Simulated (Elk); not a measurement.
KCl (Sylvite):

```
K Cl
1.0
     0.00000    3.14647    3.14647
     3.14647    0.00000    3.14647
     3.14647    3.14647    0.00000
K Cl
1 1
Direct
  0.00000 0.00000 0.00000
  0.50000 0.50000 0.50000
```

Base run:

```yaml
Program: Elk 11.2.3 (patched build)
Functional: PBEsol
Potentials_or_basis: APW+lo
rgkmax: 8
k_mesh: 7 × 7 × 7
Occupations: fermi-dirac, width 0.05 eV
Spin: no spin polarisation
```

Its results: band gap on the k mesh 5.05 eV, direct.

The run is repeated on the same cell with these changes: functional from PBEsol to TB-mBJ. What comes out?

Band gap on the k mesh 8.32 eV, direct.

Caveats: this is a model potential without an energy functional, so only levels have meaning (some runs).

Wall times with 2 atoms in the input: PBEsol band structure, 7.3 s; TB-mBJ band structure, 24 s. They ran on 4 threads of Arm Neoverse V2. This isn't a like-for-like benchmark. The hosts were shared, so the times are rough.
